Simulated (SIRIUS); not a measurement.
## CuPd (Skaergaardite) in SIRIUS: convergence with gk cutoff

Input of the first run (gk cutoff 2.08 1/bohr); the others differ in this setting and in those tied to it:

Contents of sirius.json:

```json
{
  "control": {
    "processing_unit": "cpu",
    "std_evp_solver_name": "lapack",
    "gen_evp_solver_name": "lapack",
    "verbosity": 2,
    "print_forces": true,
    "ortho_rf": true,
    "use_second_variation": true,
    "rmt_max": 3.0,
    "num_bands_to_print": 24,
    "save_wf": true
  },
  "parameters": {
    "electronic_structure_method": "full_potential_lapwlo",
    "xc_functionals": ["XC_GGA_X_PBE", "XC_GGA_C_PBE"],
    "core_relativity": "dirac",
    "valence_relativity": "iora",
    "num_fv_states": 30,
    "smearing": "fermi_dirac",
    "smearing_width": 0.0018374661,
    "pw_cutoff": 20,
    "gk_cutoff": 2.08,
    "lmax_apw": 10,
    "lmax_rho": 8,
    "lmax_pot": 8,
    "num_mag_dims": 0,
    "auto_rmt": 0,
    "ngridk": [9, 9, 9],
    "shiftk": [0, 0, 0],
    "num_dft_iter": 80,
    "energy_tol": 1e-07,
    "density_tol": 1e-05,
    "use_symmetry": true
  },
  "settings": {"tol_ne": 1e-10},
  "iterative_solver": {"type": "exact"},
  "mixer": {"type": "anderson", "beta": 0.5, "max_history": 8},
  "unit_cell": {
    "lattice_vectors": [[5.6465016604, 0.0, 0.0], [0.0, 5.6465016604, 0.0], [0.0, 0.0, 5.6465016604]],
    "atom_types": ["Cu", "Pd"],
    "atom_files": {"Cu": "Cu.json", "Pd": "Pd.json"},
    "atoms": {"Cu": [[0.0, 0.0, 0.0]], "Pd": [[0.5, 0.5, 0.5]]}
  }
}
```

Cu.json

```json
{
  "name": "copper",
  "symbol": "Cu",
  "number": 29,
  "mass": 63.546,
  "rmin": 1e-06,
  "rmt": 2.33,
  "nrmt": 800,
  "rinf": 15.61,
  "core": "1s2s2p",
  "valence": [
    {"basis": [{"enu": 0.09, "dme": 0, "n": 0, "auto": 0}, {"enu": 0.09, "dme": 1, "n": 0, "auto": 0}]},
    {"l": 0, "n": 1, "basis": [{"enu": 0.19, "dme": 0, "n": 0, "auto": 0}]},
    {"l": 1, "n": 2, "basis": [{"enu": 0.19, "dme": 0, "n": 0, "auto": 0}]},
    {"l": 2, "n": 3, "basis": [{"enu": 0.19, "dme": 0, "n": 0, "auto": 0}]},
    {"l": 3, "n": 4, "basis": [{"enu": 0.19, "dme": 0, "n": 0, "auto": 0}]}
  ],
  "lo": [
    {"l": 0, "basis": [{"enu": 0.19, "dme": 0, "n": 0, "auto": 0}, {"enu": 0.19, "dme": 1, "n": 0, "auto": 0}]},
    {
      "l": 0,
      "basis": [{"enu": -3.8159, "dme": 0, "n": 3, "auto": 1}, {"enu": -3.8159, "dme": 1, "n": 3, "auto": 1}]
    },
    {
      "l": 0,
      "basis": [{"enu": -3.8159, "dme": 1, "n": 3, "auto": 1}, {"enu": 0.19, "dme": 0, "n": 0, "auto": 0}]
    },
    {"l": 0, "basis": [{"enu": 0.19, "dme": 0, "n": 0, "auto": 0}, {"enu": 3.1372, "dme": 0, "n": 0, "auto": 0}]},
    {"l": 1, "basis": [{"enu": 0.19, "dme": 0, "n": 0, "auto": 0}, {"enu": 0.19, "dme": 1, "n": 0, "auto": 0}]},
    {
      "l": 1,
      "basis": [{"enu": -2.2753, "dme": 0, "n": 3, "auto": 1}, {"enu": -2.2753, "dme": 1, "n": 3, "auto": 1}]
    },
    {
      "l": 1,
      "basis": [{"enu": -2.2753, "dme": 1, "n": 3, "auto": 1}, {"enu": 0.19, "dme": 0, "n": 0, "auto": 0}]
    },
    {"l": 1, "basis": [{"enu": 0.19, "dme": 0, "n": 0, "auto": 0}, {"enu": 3.5793, "dme": 0, "n": 0, "auto": 0}]},
    {"l": 2, "basis": [{"enu": 0.19, "dme": 0, "n": 0, "auto": 0}, {"enu": 0.19, "dme": 1, "n": 0, "auto": 0}]},
    {"l": 2, "basis": [{"enu": 0.19, "dme": 1, "n": 0, "auto": 0}, {"enu": 0.19, "dme": 2, "n": 0, "auto": 0}]},
    {"l": 2, "basis": [{"enu": 0.19, "dme": 0, "n": 0, "auto": 0}, {"enu": 3.0635, "dme": 0, "n": 0, "auto": 0}]},
    {"l": 3, "basis": [{"enu": 0.19, "dme": 0, "n": 0, "auto": 0}, {"enu": 0.19, "dme": 1, "n": 0, "auto": 0}]},
    {"l": 3, "basis": [{"enu": 0.19, "dme": 0, "n": 0, "auto": 0}, {"enu": 3.3951, "dme": 0, "n": 0, "auto": 0}]}
  ],
  "free_atom": [... radial grid and density of the free atom, the start of the SCF ...]
}
```

Contents of Pd.json:

```json
{
  "name": "palladium",
  "symbol": "Pd",
  "number": 46,
  "mass": 106.42,
  "rmin": 1e-06,
  "rmt": 2.48,
  "nrmt": 800,
  "rinf": 14.72,
  "core": "1s2s2p3s3p3d",
  "valence": [
    {"basis": [{"enu": 0.09, "dme": 0, "n": 0, "auto": 0}, {"enu": 0.09, "dme": 1, "n": 0, "auto": 0}]},
    {"l": 0, "n": 1, "basis": [{"enu": 0.19, "dme": 0, "n": 0, "auto": 0}]},
    {"l": 1, "n": 2, "basis": [{"enu": 0.19, "dme": 0, "n": 0, "auto": 0}]},
    {"l": 2, "n": 3, "basis": [{"enu": 0.19, "dme": 0, "n": 0, "auto": 0}]},
    {"l": 3, "n": 4, "basis": [{"enu": 0.19, "dme": 0, "n": 0, "auto": 0}]}
  ],
  "lo": [
    {"l": 0, "basis": [{"enu": 0.19, "dme": 0, "n": 0, "auto": 0}, {"enu": 0.19, "dme": 1, "n": 0, "auto": 0}]},
    {"l": 0, "basis": [{"enu": -2.78, "dme": 0, "n": 4, "auto": 1}, {"enu": -2.78, "dme": 1, "n": 4, "auto": 1}]},
    {"l": 0, "basis": [{"enu": -2.78, "dme": 1, "n": 4, "auto": 1}, {"enu": 0.19, "dme": 0, "n": 0, "auto": 0}]},
    {"l": 0, "basis": [{"enu": 0.19, "dme": 0, "n": 0, "auto": 0}, {"enu": 2.7915, "dme": 0, "n": 0, "auto": 0}]},
    {"l": 1, "basis": [{"enu": 0.19, "dme": 0, "n": 0, "auto": 0}, {"enu": 0.19, "dme": 1, "n": 0, "auto": 0}]},
    {
      "l": 1,
      "basis": [{"enu": -1.5349, "dme": 0, "n": 4, "auto": 1}, {"enu": -1.5349, "dme": 1, "n": 4, "auto": 1}]
    },
    {
      "l": 1,
      "basis": [{"enu": -1.5349, "dme": 1, "n": 4, "auto": 1}, {"enu": 0.19, "dme": 0, "n": 0, "auto": 0}]
    },
    {"l": 1, "basis": [{"enu": 0.19, "dme": 0, "n": 0, "auto": 0}, {"enu": 3.1817, "dme": 0, "n": 0, "auto": 0}]},
    {"l": 2, "basis": [{"enu": 0.19, "dme": 0, "n": 0, "auto": 0}, {"enu": 0.19, "dme": 1, "n": 0, "auto": 0}]},
    {"l": 2, "basis": [{"enu": 0.19, "dme": 1, "n": 0, "auto": 0}, {"enu": 0.19, "dme": 2, "n": 0, "auto": 0}]},
    {"l": 2, "basis": [{"enu": 0.19, "dme": 0, "n": 0, "auto": 0}, {"enu": 2.7264, "dme": 0, "n": 0, "auto": 0}]},
    {"l": 3, "basis": [{"enu": 0.19, "dme": 0, "n": 0, "auto": 0}, {"enu": 0.19, "dme": 1, "n": 0, "auto": 0}]},
    {"l": 3, "basis": [{"enu": 0.19, "dme": 0, "n": 0, "auto": 0}, {"enu": 3.0191, "dme": 0, "n": 0, "auto": 0}]}
  ],
  "free_atom": [... radial grid and density of the free atom, the start of the SCF ...]
}
```

Contents of sirius_start.json:

```json
{
  "control": {
    "processing_unit": "cpu",
    "std_evp_solver_name": "lapack",
    "gen_evp_solver_name": "lapack",
    "verbosity": 1,
    "print_forces": false,
    "ortho_rf": true,
    "use_second_variation": true,
    "rmt_max": 3.0,
    "num_bands_to_print": 24,
    "save_wf": false
  },
  "parameters": {
    "electronic_structure_method": "full_potential_lapwlo",
    "xc_functionals": ["XC_LDA_X", "XC_LDA_C_PW"],
    "core_relativity": "dirac",
    "valence_relativity": "iora",
    "num_fv_states": 30,
    "smearing": "fermi_dirac",
    "smearing_width": 0.0055123983,
    "pw_cutoff": 20,
    "gk_cutoff": 1.66,
    "lmax_apw": 10,
    "lmax_rho": 8,
    "lmax_pot": 8,
    "num_mag_dims": 0,
    "auto_rmt": 0,
    "ngridk": [4, 4, 4],
    "shiftk": [0, 0, 0],
    "num_dft_iter": 30,
    "energy_tol": 0.01,
    "density_tol": 0.05,
    "use_symmetry": true
  },
  "settings": {"tol_ne": 1e-10},
  "iterative_solver": {"type": "exact"},
  "mixer": {"type": "anderson", "beta": 0.5, "max_history": 8},
  "unit_cell": {
    "lattice_vectors": [[5.6465016604, 0.0, 0.0], [0.0, 5.6465016604, 0.0], [0.0, 0.0, 5.6465016604]],
    "atom_types": ["Cu", "Pd"],
    "atom_files": {"Cu": "Cu.json", "Pd": "Pd.json"},
    "atoms": {"Cu": [[0.0, 0.0, 0.0]], "Pd": [[0.5, 0.5, 0.5]]}
  }
}
```

Potentials or basis: all-electron FP-LAPW, apw+lo standard.

Command:

```sh
$ OMP_NUM_THREADS=1 sirius.scf --input=sirius_start.json --output=start.json
$ OMP_NUM_THREADS=1 sirius.scf --input=sirius.json --output=output.json --task=1
```

Hardware: 1 thread of Arm Neoverse V2 (shared host).

```
  gk cutoff  energy less the tightest run, at zero smearing (meV/atom)  SCF cycles  CPU time (s)  peak memory (GiB)
2.08 1/bohr                                                    3216.79          12            48               0.34
2.45 1/bohr                                                    1167.37          10            41               0.34
2.83 1/bohr                                                     355.79          12            47               0.35
3.21 1/bohr                                                      92.10          10            45               0.36
3.59 1/bohr                                                      21.24          10            50               0.37
3.97 1/bohr                                                       4.01          10            63               0.45
4.34 1/bohr                                                       0.00          10            83               0.53
```

Not settled before the last step: the energy (to 1 meV/atom). The tightest run that finished is the yardstick and may itself not be fully converged.
